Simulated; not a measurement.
The calculation used DFT PBE, scalar-relativistic, plane waves, PAW.

Cutoff 420 eV; k points 8×8×4 on the computed 6-atom cell (Γ-centred); Gaussian smearing, width 0.10 eV; no spin polarisation.

Structure with the computed forces (eV/Å) in the last three columns:

```xyz
6
Lattice="5.1956 0.0625 -0.0586 -2.5437 4.5308 -0.0586 -0.0949 -0.1643 8.4071" Properties=species:S:1:pos:R:3:forces:R:3 pbc="T T T" pressure_GPa=0.39
Sr   -0.0565   -0.0221    2.1018    0.1110   -0.0640    0.0000
Sr   -0.0384   -0.1422    6.3053   -0.1110    0.0640    0.0000
Tl    0.1008    2.9903    3.7928   -0.6980    0.0630   -0.2350
Tl    2.4917    1.5003    7.9964    0.4040   -0.5730   -0.2350
Tl    0.0652    2.9286    0.2935   -0.4040    0.5730    0.2350
Tl    2.4561    1.4386    4.4970    0.6980   -0.0630    0.2350
```

Stress tensor (GPa, compression positive):

```
 1.01 -0.68  0.33
-0.68  0.22  0.58
 0.33  0.58 -0.07
```

Spin–orbit coupling is left out, which can shift energies with elements as heavy as these.

The PBE single point behind this (6 atoms in its input) needed 79 s of wall time on one thread (processor not recorded). The command was `dft run input.yaml --threads 1 --pin off --max-ram 1331MiB --backend cpu --events-out ev --progress --plain --runs-dir out`. The program was a development build.
